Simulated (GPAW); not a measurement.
AlAs, 2 atoms in the cell. The structure is cubic, space group F-43m (No. 216). The conventional cell has a = 5.661 Å, b = 5.661 Å, c = 5.661 Å, α = 90.00°, β = 90.00°, γ = 90.00°. Around As (site symmetry -43m) lie 4 Al at 2.45 Å. Around Al (site symmetry -43m) lie 4 As at 2.45 Å. 

```yaml
Program: GPAW 26.7.0
Task: Born charges
Functional: vdW-DF
Potentials_or_basis: GPAW PAW data sets (gpaw-data 1.2.1)
Cutoff: 510 eV
Basis: pw
k_mesh: 4 × 4 × 4
Occupations: fermi-dirac, width 0.01 eV
Spin: no spin polarisation
Maxiter: 150
Convergence: density=1e-06 eigenstates=1e-09
Displacement: 0.01
Relaxed_first: ions
```

Potentials or basis: GPAW PAW data sets (gpaw-data 1.2.1), pw.

The run is started by

```console
$ OMP_NUM_THREADS=1 python run.py
```

Hardware: 1 thread of AMD EPYC 7B13 (Zen 3), on a shared host.

Q: How long does it take, and how much memory?

A: Run time: 85 s on 1 thread of AMD EPYC 7B13 (Zen 3), with other jobs on the host, peak memory 0.32 GiB. Counts: scf iterations 55, plane waves 1243, bands 11, k points 8.
